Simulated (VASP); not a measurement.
Crystal: Ti2GeC.

```xyz
8
Lattice="3.0873 0.0000 0.0000 -1.5436 2.6737 0.0000 0.0000 0.0000 12.9156" Properties=species:S:1:pos:R:3 pbc="T T T"
Ti    1.5436    0.8912    7.6117
Ti    0.0000    1.7824    5.3039
Ti    0.0000    1.7824    1.1539
Ti    1.5436    0.8912   11.7617
Ge    1.5436    0.8912    3.2289
Ge    0.0000    1.7824    9.6867
C     0.0000    0.0000    6.4578
C     0.0000    0.0000    0.0000
```

The cell is a database's computed one.

- Program: VASP 6.6.1
- Task: relaxation of cell and atoms
- Functional: PBEsol
- Potentials or basis: VASP PAW PBE potentials, release 64 (Ti_sv, Ge_d, C)
- Cutoff: 600 eV
- k mesh: 15 × 15 × 3
- Occupations: methfessel-paxton, width 0.1 eV
- Spin: no spin polarisation

At the start: pressure -4.3 GPa; volume 13.33 Å³/atom.

Q: How do energy, volume and symmetry change on relaxing?

A: Over 8 steps the energy falls by 4.7 meV/atom and the volume is 13.01 Å³/atom (-2.4 %); space group P6_3/mmc (No. 194, to 0.05 Å).

The path:
| step | energy change (eV) | largest force (eV/Å) | pressure (GPa) | volume (Å³) |
| --- | --- | --- | --- | --- |
| 1 | 0.0000 | 0.1822 | -4.25 | 106.61 |
| 2 | 0.0207 | 0.4373 | 5.81 | 101.24 |
| 3 | -0.0347 | 0.0774 | -0.03 | 104.20 |
| 4 | -0.0347 | 0.0828 | 0.05 | 104.15 |
| 5 | -0.0371 | 0.0015 | 0.04 | 104.02 |
| 6 | -0.0372 | 0.0144 | 0.06 | 103.99 |
| 7 | -0.0372 | 0.0162 | 0.07 | 103.99 |
| 8 | -0.0372 | 0.0093 | -0.01 | 104.07 |

Final structure:
```cif
data_structure
_symmetry_space_group_name_H-M 'P 1'
_symmetry_Int_Tables_number 1
_cell_length_a 3.0534
_cell_length_b 3.0534
_cell_length_c 12.8883
_cell_angle_alpha 90.000
_cell_angle_beta 90.000
_cell_angle_gamma 120.000
_cell_volume 104.07
loop_
_atom_site_label
_atom_site_type_symbol
_atom_site_fract_x
_atom_site_fract_y
_atom_site_fract_z
_atom_site_occupancy
Ti1 Ti 0.66667 0.33333 0.58930 1
Ti2 Ti 0.33333 0.66667 0.41070 1
Ti3 Ti 0.33333 0.66667 0.08930 1
Ti4 Ti 0.66667 0.33333 0.91070 1
Ge1 Ge 0.66667 0.33333 0.25000 1
Ge2 Ge 0.33333 0.66667 0.75000 1
C1 C 0.00000 0.00000 0.50000 1
C2 C 0.00000 0.00000 0.00000 1
```

Caveat: the PAW data sets were made with another functional, which shifts forces and pressure a little.

Cost: the PBEsol cell relaxation behind this (8 atoms in its input) took 20 min (wall time) on 2 MPI ranks of Intel Xeon Platinum 8375C (Ice Lake). Command: `mpirun -np 2 vasp_std > vasp.out`. The host was shared with other jobs.
